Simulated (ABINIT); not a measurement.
Runs of ABINIT 10.8.3 (patched build) on SbAs. It takes space group R3m (No. 160, trigonal). The conventional cell has a = 4.065 Å, b = 4.065 Å, c = 11.150 Å, α = 90.00°, β = 90.00°, γ = 120.00°. Around Sb (site symmetry 3m) lie 3 As at 2.73 Å. As (site symmetry 3m) is surrounded by 3 Sb at 2.73 Å. The cell is a database's computed one.

| task | level | potentials or basis | cell | k mesh | cutoff (eV) | fine-grid cutoff | cell freedom (optcell) | cutoff smearing ecutsm (Ha) | optimiser (ionmov) | force stop (Ha/bohr) | mesh quality | gap on the mesh (eV) | pressure (GPa) | V0 of scaled cells (Å³/atom) | B0 (GPa) | largest force (eV/Å) |
| --- | --- | --- | --- | --- | --- | --- | --- | --- | --- | --- | --- | --- | --- | --- | --- | --- |
| equation of state | LDA | JTH PAW LDA v2.0 sp | as given | 8 × 8 × 8 | 544 | 1088.46 eV | - | - | - | - | not flagged | - | - | 25.45 | (b) | - |
| single point | LDA | JTH PAW LDA v2.0 | as given | 6 × 6 × 6 | 408 | 816.342 eV | - | - | - | - | not flagged | none | - | - | - | (d) |
| single point | PBEsol | PseudoDojo NC SR PBEsol v0.4.1 standard | as given | 8 × 8 × 8 | 1143 | - | - | - | - | - | not flagged | none | -1.6 | - | - | 0.12 |
| equation of state | PBEsol | PseudoDojo NC SR PBEsol v0.4.1 standard | as given | 8 × 8 × 8 | 1143 | - | - | - | - | - | not flagged | - | - | 25.91 | 66 | - |
| band structure | LDA | JTH PAW LDA v2.0 sp | as given | 8 × 8 × 8 | 544 | 1088.46 eV | - | - | - | - | not flagged | none | -2.8 | - | - | 0.06 |
| band structure | LDA | JTH PAW LDA v2.0 | as given | 8 × 8 × 8 | 408 | 816.342 eV | - | - | - | - | not flagged | none | - | - | - | - |
| single point | LDA | JTH PAW LDA v2.0 | as given | 10 × 10 × 10 | 408 | 816.342 eV | - | - | - | - | not flagged | none | - | - | - | 0.01 |
| single point | LDA | JTH PAW LDA v2.0 | as given | 3 × 3 × 3 | 408 | 816.342 eV | - | - | - | - | coarse | (a) | - | - | - | 0.22 |
| relaxation of cell and atoms | PBEsol | PseudoDojo NC SR PBEsol v0.4.1 standard | relaxed | 7 × 7 × 7 | 1143 | - | 2 | 0.5 | 22 | 0.0002 | not flagged | (c) | 0.0 | - | - | - |
| single point | LDA | JTH PAW LDA v2.0 | as given | 5 × 5 × 5 | 408 | 816.342 eV | - | - | - | - | coarse | - | - | - | - | 0.12 |
| band structure | LDA-PZ | JTH PAW LDA v2.0 | as given | 8 × 8 × 8 | 408 | 816.342 eV | - | - | - | - | not flagged | none | - | - | - | 0.01 |
| equation of state | LDA | JTH PAW LDA v2.0 | as given | 8 × 8 × 8 | 272 | 544.228 eV | - | - | - | - | not flagged | - | - | 25.31 | 69 | - |

Alike in all rows: no spin polarisation; smearing fermi-dirac 0.05 eV.

Problem. Estimate the missing entries.

Solution. (a) 1.41; (b) 70; (c) 0.38; (d) 0.05.

Caveats: some runs use coarse meshes; pressures at fixed basis lie under the slope of the energies (some runs); the cell was scaled at fixed shape and fractional positions, which overstates the stiffness of a crystal with free parameters, most of all of layers and chains (some runs); this set keeps more shells in the core, which shifts pressures and gaps (some runs); spin-orbit coupling is left out, which moves the levels of the heavy elements (some runs); an odd mesh through Γ misses points on the zone boundary, where band edges often lie (some runs).

A k mesh can miss the band edges, and the runs leave out spin-orbit coupling on As, Sb.

A gap of «none» marks a metal or a gap under the smearing width.

Not every run made on this cell is shown here.

Wall times with 2 atoms in the input: LDA single point (4 runs), 5.4 to 79 s each on one thread; LDA band structure (2 runs), 30 to 42 s each on one thread; LDA-PZ band structure, 53 s on one thread; PBEsol single point, 70 s on 4 MPI ranks; LDA equation of state (2 runs), 2 to 3 min each on one thread; PBEsol equation of state, 7.6 min on 4 MPI ranks; PBEsol cell relaxation, 10 min on 4 MPI ranks. They ran on various Arm Neoverse and Intel Xeon processors. Launch command of the longest: `mpirun --bind-to none -np 4 abinit run.abi > log 2>&1`. This isn't a like-for-like benchmark. The hosts were shared, so the times are rough.
